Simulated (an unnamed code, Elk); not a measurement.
# Band structure of K

```
K
1.0
    -2.61800    2.61800    2.61800
     2.61800   -2.61800    2.61800
     2.61800    2.61800   -2.61800
K
1
Direct
  0.00000 0.00000 0.00000
```

The conventional cell has a = 5.236 Å, b = 5.236 Å, c = 5.236 Å, α = 90.00°, β = 90.00°, γ = 90.00°.

The cell is a measured one (Crystallography Open Database entry 9011006); the temperature and pressure of the measurement aren't taken into account, and nothing was relaxed.

All numbers below come from Elk 11.2.3 with local patches, DFT, PBE, all-electron APW+lo, Dirac cores, scalar-relativistic bands with second-variational spin-orbit coupling.

The runs use a Γ-centred 8×8×8 k mesh, Fermi–Dirac smearing of 0.0816 eV, R·Kmax = 8 on the mean sphere radius, lmax = 10, no spin polarisation; local orbitals for empty d or f shells were added to the species files; the unnamed code's LAPW agrees with Elk's plain run of this crystal in finding no gap (where the two part, Elk's levels and gaps are left out); second-variational spin–orbit splittings of p shells run somewhat low.

Points in fractions of the reciprocal vectors of this cell: Γ (0, 0, 0), H (0.5, -0.5, 0.5), N (0, 0, 0.5), P (0.25, 0.25, 0.25). The path runs Γ–H–N–Γ–P–H–P–N. Energies are in eV from the Fermi level; (×n) counts levels within 4 meV of each other, which need not be degenerate by symmetry.

Question: Is there a gap?

Answer: none: bands cross the Fermi level, a metal.

Question: List the levels between -8 and 6 eV at the symmetry points.

Answer: 
Γ: -2.21 (×2), 4.29 (×6), 5.20 (×4)
H: 1.64 (×4), 3.50 (×2), 3.53 (×4), 5.65 (×2)
N: 0.43 (×2), 0.68 (×2), 3.15 (×2), 4.89 (×2), 5.72 (×2), 5.99 (×2)
P: 1.45 (×2), 1.47 (×4), 3.13 (×2), 5.80 (×4)

Wall times: unnamed code, 2.4 s on one thread (processor not recorded). The unnamed code was a development build.
